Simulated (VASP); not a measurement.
Input of a VASP 6.6.1 run:

The input INCAR:

```
  PREC = Accurate
  ENCUT = 520
  EDIFF = 1E-8
  ISMEAR = 0
  SIGMA = 0.01
  LREAL = False
  LASPH = True
  NELM = 100
  ALGO = Normal
  ISIF = 2
  LWAVE = False
  LCHARG = False
  GGA = CA
  IBRION = 8
  NSW = 1
```

The input KPOINTS:

```
Automatic mesh
0
Gamma
  6 6 4
```

File POSCAR:

```
BeTe
1.0
    3.9966380000      0.0000000000      0.0000000000
   -1.9983190000      3.4611900000      0.0000000000
    0.0000000000      0.0000000000      6.5867710000
Be Te
2 2
Direct
    0.6666666667      0.3333333333      0.5004330000
    0.3333333333      0.6666666667      0.0004330000
    0.6666666667      0.3333333333      0.8745680000
    0.3333333333      0.6666666667      0.3745680000
```

Potentials or basis: VASP PAW LDA potentials, release 64 (Be, Te).

Run with:

```sh
$ cat potpaw_LDA.64/Be/POTCAR potpaw_LDA.64/Te/POTCAR > POTCAR
$ mpirun -np 1 vasp_std > vasp.out
```

Q: Predict the highest phonon frequency at Γ, LO-TO splitting left out.

A: 483 cm⁻¹.

Phonon frequencies in cm⁻¹ (negative: imaginary):
| q point | frequencies |
| --- | --- |
| (0.000, 0.000, 0.000) | 0 0 0 68 68 152 426 426 441 447 447 483 |

Caveat: the atoms weren't relaxed first, which shifts response properties. The run has no spin-orbit coupling, so splittings on Te are missing.

Cost: the LDA phonon run behind this took 3 min of wall time on one MPI rank of Intel Xeon Platinum 8488C (Sapphire Rapids). The host was shared with other jobs.
